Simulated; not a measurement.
Crystal: NaNiO2.

```
Ni Na O
1.0
     2.66500   -1.43000    0.00000
     2.66500    1.43000    0.00000
    -1.95766    0.00000    5.23600
Ni Na O
1 1 2
Direct
  0.00000 0.00000 0.00000
  0.50000 0.50000 0.50000
  0.72200 0.72200 0.20500
  0.27800 0.27800 0.79500
```

Program: an electronic-structure code. Alike in all runs: task single point; level r2SCAN0 form with a typed share of exact exchange; potentials or basis built-in PAW; spin collinear, ferromagnetic start; cell as given; k mesh 6 × 6 × 3; cutoff (eV) 500; smearing fermi-dirac 0.05 eV; the mesh is coarse, so values aren't converged. Hardware: 2 threads of Arm Neoverse V1 (shared host).

Order these runs on this cell by their wall time, lowest first.
A. share of exact exchange 0
B. share of exact exchange 0.5
C. share of exact exchange 0.1

A (11 s), C (92 s), B (190 s).

Caveats: all runs use coarse meshes; the magnetic or orbital state may not be the lowest; a cell with one magnetic atom can't hold antiferromagnetic order, which such compounds often take.
